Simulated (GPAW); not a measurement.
Wanted: an ASE script for a GPAW 26.7.0 run.

| Property | Result |
| --- | --- |
| Task | relaxation of cell and atoms |
| Functional | PBEsol |
| Potentials or basis | PAW data sets generated in the run's folder for this functional |
| Cutoff | 600 eV |
| Basis | pw |
| k mesh | 7 × 7 × 7 |
| Occupations | fermi-dirac, width 0.05 eV |
| Spin | no spin polarisation |
| Maxiter | 150 |
| Optimizer | BFGS |
| Fmax | 0.02 eV/Å |
| Max steps | 60 |
| Convergence | density=1e-05 forces=0.0001 |

Crystal: Sn2Pt.

```xyz
3
Lattice="0.0000 3.2125 3.2125 3.2125 0.0000 3.2125 3.2125 3.2125 0.0000" Properties=species:S:1:pos:R:3 pbc="T T T"
Pt    0.0000    0.0000    0.0000
Sn    4.8187    4.8187    4.8187
Sn    1.6062    1.6062    1.6062
```

These files were run (other wordings do the same):

run.py

```python
from ase import Atoms
from ase.filters import FrechetCellFilter
from ase.io import write
from ase.optimize import BFGS
from gpaw import GPAW, PW, setup_paths

setup_paths.insert(0, '.')

atoms = Atoms(['Pt', 'Sn', 'Sn'],
              cell=[[0.0, 3.2125, 3.2125],
                    [3.2125, 0.0, 3.2125],
                    [3.2125, 3.2125, 0.0]],
              scaled_positions=[[0.0, 0.0, 0.0],
                                [0.75, 0.75, 0.75],
                                [0.25, 0.25, 0.25]],
              pbc=True)

calc = GPAW(mode=PW(600),
            xc='PBEsol',
            kpts={'size': (7, 7, 7), 'gamma': True},
            occupations={'name': 'fermi-dirac', 'width': 0.05},
            nbands=36,
            convergence={'density': 1e-05, 'forces': 0.0001},
            maxiter=150,
            txt='gpaw.txt')
atoms.calc = calc
opt = BFGS(FrechetCellFilter(atoms), trajectory='relax.traj', logfile='-')
done = opt.run(fmax=0.02, steps=60)
calc.write('gs.gpw')
write('result.traj', atoms)
print('Converged:', done)
print('Cell:', atoms.cell.cellpar().round(4))
print('Volume:', round(atoms.get_volume(), 4))
print(atoms.get_scaled_positions().round(5))
```

Potentials or basis: PAW data sets generated in the run's folder for this functional, pw.

Command:

```console
$ gpaw-setup -f PBEsol Pt Sn
$ OMP_NUM_THREADS=1 python run.py
```

It gave:

```yaml
Relaxed_volume: 22.36 Å³/atom
Relaxed_cell: a = 4.560 Å, b = 4.560 Å, c = 4.560 Å, α = 60.00°, β = 60.00°, γ = 60.00°
Space_group_after_relaxing_to_0.05_Å: Fm-3m (No. 225)
Energy_gained_by_relaxing: 1.0 meV/atom
Ionic_steps: 3
Pressure_after_relaxing: 0.0 GPa
Band_gap_on_the_k_mesh: none (metal or under the smearing width)
```

Caveat: the real-space grid changes only in steps as the cell moves.

It took 110 s on 1 thread of Arm Neoverse V1 (shared host), peak memory 0.23 GiB.
